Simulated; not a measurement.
Zone-centre modes in Ca2ZnN2

These are results of DFT PBE, scalar-relativistic, plane waves, PAW, not measurements. Cutoff 420 eV, Γ-centred 10×10×10 k-points, Gaussian smearing of 0.05 eV. No spin polarisation.

Reference structure (relaxed at this level; it needn't be the usual structure):

```
Ca Zn N
1.0
    -1.79733    1.79733    6.29369
     1.79733   -1.79733    6.29369
     1.79733    1.79733   -6.29369
Ca Zn N
2 1 2
Direct
  0.33659 0.33659 0.00000
  0.66341 0.66341 0.00000
  0.00000 0.00000 0.00000
  0.14609 0.14609 0.00000
  0.85391 0.85391 0.00000
```

Harmonic modes by finite displacements of 0.02 Å, without the LO–TO term.

At this geometry, is the structure stable against these modes?

Yes: no mode is imaginary beyond 10 cm⁻¹, and only the three translations lie near zero.

List the wavenumbers in cm⁻¹.

0, 0, 0, 155, 155, 167, 167, 235, 235, 250, 254, 270, 270, 638, 657.

Cost: 1 run of about 4.9 core-minutes, on Arm Neoverse V1 (shared hosts).